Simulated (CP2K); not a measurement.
AlP under changes of volume

One of the cells (20.246 Å³/atom); the others are scaled copies at fixed shape and fractional positions:

```
CELL_PARAMETERS angstrom
3.85444 0.00000 0.00000
1.92722 3.33804 0.00000
1.92722 1.11268 3.14714
ATOMIC_POSITIONS crystal
P 0.75000 0.75000 0.75000
Al 0.00000 0.00000 0.00000
```

* Program: CP2K 2026.2
* Functional: LDA
* Potentials or basis: GTH_POTENTIALS P GTH-PADE-q5, Al GTH-PADE-q3; TZVP-MOLOPT-PBE-GTH basis
* Density cutoff: 6123 eV
* k mesh: 8 × 8 × 8
* Occupations: fermi-dirac, width 0.0259 eV
* Spin: no spin polarisation

```tsv
volume (Å³/atom)	energy over the lowest point (meV/atom)	pressure (GPa)	gap on the mesh (eV)
19.031	?	?	?
19.436	3.85	2.5	1.44
19.841	0.00	0.6	1.48
20.246	0.83	-1.2	1.52
20.651	5.90	-2.8	1.56
21.056	14.77	-4.2	1.59
21.461	27.09	-5.5	1.62
```

**Question.** What does the run at 19.031 Å³/atom give?

**Answer.** Energy over the lowest point 12.89 meV/atom; pressure 4.7 GPa; gap on the mesh 1.39 eV.

Worked out: A Birch-Murnaghan fit of order 3 (a polynomial in V^(-2/3)) to the other rows has its minimum at 19.97 Å³/atom with B0 = V·E''(V) = 88 GPa and B' = 4.1. It gives 12.90 meV/atom at 19.031 Å³/atom, against the run's 12.89, and -dE/dV = 4.7 GPa, against 4.7. A straight line through the other rows of the gap, of slope 1.83 eV per unit of ln V, extrapolates to 1.40 eV, against the run's 1.39.

Energies are extrapolated to zero smearing.

Caveats: the basis of atomic orbitals isn't converged, which shifts pressures, moduli and gaps.

A mesh can miss the band edges.

Cost: 7 timed runs behind this (LDA single point; inputs of 2 atoms) took 9.5 to 13 s of wall time each (median 11 s), on 2 threads of Arm Neoverse V2. Launch command: `OMP_NUM_THREADS=2 cp2k.psmp -i alp_eos.inp -o alp_eos.out`. The hosts were shared with other jobs.
